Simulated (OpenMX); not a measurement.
A run of OpenMX 3.8.5:

Contents of ScB2.dat:

```
System.CurrrentDirectory             ./
System.Name                          ScB2
DATA.PATH                            ./DFT_DATA13
level.of.stdout                      1
level.of.fileout                     1
Species.Number                       2
<Definition.of.Atomic.Species
  Sc  Sc7.0-s3p2d2           Sc_PBE13
  B   B7.0-s2p2d1            B_PBE13
Definition.of.Atomic.Species>

Atoms.Number                         3
Atoms.SpeciesAndCoordinates.Unit     FRAC
<Atoms.SpeciesAndCoordinates
    1  Sc    0.0075380000   -0.0071900000   -0.0072680000   5.500  5.500
    2  B     0.6478900000    0.3444210000    0.5006310000   1.500  1.500
    3  B     0.3473200000    0.6610940000    0.4873760000   1.500  1.500
Atoms.SpeciesAndCoordinates>

Atoms.UnitVectors.Unit               Ang
<Atoms.UnitVectors
     3.1500000000    0.0000000000    0.0000000000
    -1.5750000000    2.7279800219    0.0000000000
     0.0000000000    0.0000000000    3.5200000000
Atoms.UnitVectors>

scf.XcType                           GGA-PBE
scf.SpinPolarization                 off
scf.ElectronicTemperature            580.226
scf.energycutoff                     400.0
scf.maxIter                          100
scf.EigenvalueSolver                 band
scf.Kgrid                            11 11 9
scf.Mixing.Type                      rmm-diisk
scf.Init.Mixing.Weight               0.05
scf.Min.Mixing.Weight                0.001
scf.Max.Mixing.Weight                0.3
scf.Mixing.History                   25
scf.Mixing.StartPulay                8
scf.criterion                        1.0e-8
scf.stress.tensor                    on
MD.Type                              nomd
```

Potentials or basis: OpenMX 2013 PBE set, Sc7.0-s3p2d2, B7.0-s2p2d1, grid cutoff 400 Ry.

Launch:

```sh
$ openmx ScB2.dat -nt 1 > ScB2.std
```

Hardware: 1 thread of Arm Neoverse V1 (shared host).

Problem. How long does it take, and how much memory?

Solution. Run time: 3.4 min on 1 thread of Arm Neoverse V1, with other jobs on the host, peak memory 0.87 GiB. Counts: k points 545, basis 45, scf iterations 16.
